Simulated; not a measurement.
Input, command and steps of a relaxation.

```yaml
crystal:
  lattice:
    - [4.7511203181, 2.7430605946, 1.0414182345]
    - [-4.7511203181, 2.7430605946, 1.0414182345]
    - [0.0, -5.4861211892, 1.0414182346]
  atoms:
    - { symbol: Ni, position: [0.0034260698, 0.2679708451, 0.0034260698] }
    - { symbol: Ni, position: [0.0034260698, 0.0034260698, 0.2679708451] }
    - { symbol: Ni, position: [0.2679708451, 0.0034260698, 0.0034260698] }
    - { symbol: S, position: [0.7251692319, 0.3880385514, 0.7251692319] }
    - { symbol: S, position: [0.7251692319, 0.7251692319, 0.3880385514] }
    - { symbol: S, position: [0.3880385514, 0.7251692319, 0.7251692319] }
basis:
  ecutwfc: 420
kpoints:
  mp_grid: { grid: [12, 12, 12] }
hamiltonian:
  xc: pbesol
scf:
  occupations: { method: gaussian, width: 0.1 }
output:
  forces: true
  stress: true
  eigenvalues: true
relax:
  adjacent_minimum: "off"
  f_tol: 0.01
  max_steps: 30
  cell: { stress_tol: 0.1, fix: [volume] }
```

```bash
dft run input.yaml --threads 2 --pin off --max-ram 5120MiB --backend cpu --events-out ev --progress --plain --runs-dir out
```

Theory: DFT PBEsol, scalar-relativistic, plane waves, PAW.

The volume is held at 1.03 times that of the relaxed cell.

Of 4 frames 3 are shown, positions in Å and forces in eV/Å; the SCF threshold varies from step to step. Steps run on the plane waves of an earlier cell, with a Pulay correction in the pressure. The basis is chosen afresh for the last frame, the zero of the energies, and at times for earlier ones too; energy and pressure step there, also at an unchanged geometry. Spin polarisation was left out; whether the Ni atoms would carry moments isn't shown by this run.

```xyz
6
Lattice="4.7511 2.7431 1.0414 -4.7511 2.7431 1.0414 0.0000 -5.4861 1.0414" Properties=species:S:1:pos:R:3:forces:R:3 pbc="T T T" step=1 free_energy_over_end_meV_per_atom=0.38 pressure_GPa=-4.29
Ni   -1.2569    0.7257    0.2862    0.0707   -0.0408   -0.0725
Ni    0.0000   -1.4513    0.2862    0.0000    0.0816   -0.0725
Ni    1.2569    0.7257    0.2862   -0.0707   -0.0408   -0.0725
S     1.6017   -0.9248    1.9145   -0.0914    0.0528    0.0725
S     0.0000    1.8495    1.9145    0.0000   -0.1055    0.0725
S    -1.6017   -0.9248    1.9145    0.0914    0.0528    0.0725
6
Lattice="4.7501 2.7425 1.0418 -4.7501 2.7425 1.0418 0.0000 -5.4850 1.0418" Properties=species:S:1:pos:R:3:forces:R:3 pbc="T T T" step=2 free_energy_over_end_meV_per_atom=0.16 pressure_GPa=-4.18
Ni   -1.2559    0.7251    0.2850    0.0483   -0.0279   -0.0514
Ni    0.0000   -1.4502    0.2850    0.0000    0.0557   -0.0514
Ni    1.2559    0.7251    0.2850   -0.0483   -0.0279   -0.0514
S     1.5987   -0.9230    1.9166   -0.0473    0.0273    0.0514
S     0.0000    1.8460    1.9166    0.0000   -0.0546    0.0514
S    -1.5987   -0.9230    1.9166    0.0473    0.0273    0.0514
6
Lattice="4.7521 2.7436 1.0410 -4.7521 2.7436 1.0410 0.0000 -5.4873 1.0410" Properties=species:S:1:pos:R:3:forces:R:3 pbc="T T T" step=4 free_energy_over_end_meV_per_atom=0.00 pressure_GPa=-3.98
Ni   -1.2542    0.7241    0.2820   -0.0012    0.0007   -0.0050
Ni    0.0000   -1.4482    0.2820    0.0000   -0.0014   -0.0050
Ni    1.2542    0.7241    0.2820    0.0012    0.0007   -0.0050
S     1.5970   -0.9220    1.9178    0.0039   -0.0023    0.0050
S     0.0000    1.8441    1.9178    0.0000    0.0046    0.0050
S    -1.5970   -0.9220    1.9178   -0.0039   -0.0023    0.0050
```

The run took 65 s on 2 threads of Intel(R) Xeon(R) 6975P-C (Granite Rapids) (shared host), peak memory 0.8 GiB.